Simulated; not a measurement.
## Conduction electrons in MoP (P-6m2)

```yaml
crystal:
  lattice:
    - [3.23623, 0.00000, 0.00000]
    - [-1.61811, 2.80266, 0.00000]
    - [0.00000, 0.00000, 3.18005]
  atoms:
    - { symbol: Mo, position: [0.00000, 0.00000, 0.00000] }
    - { symbol: P, position: [0.33333, 0.66667, 0.50000] }
```

The conventional cell has a = 3.236 Å, b = 3.236 Å, c = 3.180 Å, α = 90.00°, β = 90.00°, γ = 120.00°. Around Mo (atom 1) lie 6 P at 2.45 Å. Around P (atom 2) lie 6 Mo at 2.45 Å.

Unless marked otherwise, the numbers come from r²SCAN, all-electron LAPW, scalar-relativistic. k mesh 12×12×10, fine mesh 20×20×16, Fermi-Dirac smearing of 0.080 eV, basis error target 1 meV/atom. The cell was relaxed by PAW under this functional.

Levels and slopes are solved on a 20×20×16 mesh, and each state is taken as quadratic over its cell.

(1) What is the density of states at the Fermi level, and which bare Sommerfeld coefficient follows?

(2) What Drude plasma energy and σ/τ do the band velocities give?

(3) Which bands cross the Fermi level, and what do they carry?

(4) Map the plane k₃ = 0 of the mesh: how many bands lie under the Fermi level at each point, counted from the least on the plane?

(5) Tabulate the nesting function ξ(q) = Σ δ(ε_k) δ(ε_k+q) on the lines that the mesh holds, over its zone mean.

(6) On PAW files the program sums the optical response inside the mesh cells, interband lines and its own Drude term. Where does ε₁ rise through zero (a sharp plasmon if ε₂ is small there), and how much light is reflected?

(7) What does PAW give for the same cell?

Answers

(1) N(E_F) = 0.369 states/eV/atom (both spins), so γ = (π²/3) k_B² N(E_F) = 0.871 mJ/(mol-atom K²) without electron-phonon or spin-fluctuation enhancement.

(2) (ħω_p,α)² = (e²/ε₀VN_k) Σ_nkσ (∂E/∂k_α)² δ(E − E_F) gives ħω_p = (5.25, 5.25, 6.35) eV along x, y, z, and σ/τ = ε₀ω_p² = 5.63×10²⁰ Ω⁻¹m⁻¹s⁻¹ along x. Weighted by the density of states, the mean Fermi speed is 0.656×10⁶ m/s; the surface has an area of 13.7 Å⁻² for each spin direction.

(3) 

```csv
band,filled part,N (states/eV/cell),speed (10⁶ m/s),5th to 95th percentile,area (Å⁻²),filling
1,0.50,0.715,0.652,0.21 to 0.90,13.2,partly filled
2,0.00,0.0235,0.769,0.61 to 0.99,0.512,nearly empty
```

(4) k₁ runs to the right and k₂ upwards, each from −½ to ½ with 0 in the middle (the axes needn't be at right angles):
```
11111111111111111111
11111111111111111111
11111111111111111111
11111111111111111111
11111111111111111111
11111100000111111111
11111100000011111111
11111100000001111111
11111100000000111111
11111100000000011111
11111110000000011111
11111111000000011111
11111111100000011111
11111111110000011111
11111111111111111111
11111111111111111111
11111111111111111111
11111111111111111111
11111111111111111111
11111111111111111111
```

(5) The deltas are Gaussians of 0.1 to 0.2 eV, set by mesh and band speed, and are averaged over mesh cells, which smears them further. ξ grows towards q = 0 in any metal, and zigzags from point to point can be the mesh's; no second mesh was run.

* Fine mesh: 20, 20, 16

```
   line  part  nesting
Gamma-M   0.2    2.016
Gamma-M   0.4    1.185
Gamma-M   0.6    1.175
Gamma-M   0.8    1.378
Gamma-M     1    1.278
Gamma-A  0.25    1.569
Gamma-A   0.5   0.8805
Gamma-A  0.75   0.7053
Gamma-A     1   0.6474
    A-L     0   0.6474
    A-L   0.2   0.7899
    A-L   0.4   0.7535
    A-L   0.6    1.003
    A-L   0.8   0.7539
    A-L     1   0.5984
    L-M     0   0.5984
    L-M  0.25   0.6801
    L-M   0.5   0.9777
    L-M  0.75    1.284
    L-M     1    1.278
```

(6) 

- Fine mesh: 20, 20, 16
- Window top: 30 eV
- Line width: 0.25 eV
- Drude damping: 0.2 eV
- ε₁ rises through zero at x: 1.1, 22.42 eV
- ε₂ there x: 16.46, 0.28
- ε₁ rises through zero at z: 1.19, 22.35 eV
- ε₂ there z: 6.15, 0.17
- Plasma energy (x, y, z): 5.203, 5.203, 6.05 eV
- Reflectivity at 1 eV, x-polarised: 0.5481
- Reflectivity at 2 eV, x-polarised: 0.4362
- Reflectivity at 3 eV, x-polarised: 0.4767

The plasma energy here is the program's own sum at the run's smearing; it differs from the value above by up to 5 %, through mesh and smearing.

(7) N(E_F) = 0.369 states/eV/atom and ħω_p,x = 5.25 eV.

Limits of these numbers: these sums move with the mesh, by several per cent and more for small sheets; frozen-core PAW files fitted under PBE, their cores solved anew for the functional of the run.

Time and hardware: of two timed runs behind this (r2SCAN band structure; inputs of 2 atoms), the shorter took 4 min of wall time and the longer 11 min, on one thread of Arm Neoverse V2. Launch command: `dft run input.yaml --threads 1 --pin off --max-ram 3072MiB --backend cpu --events-out ev --progress --plain --runs-dir out`. The hosts were shared with other jobs. The program was a development build.
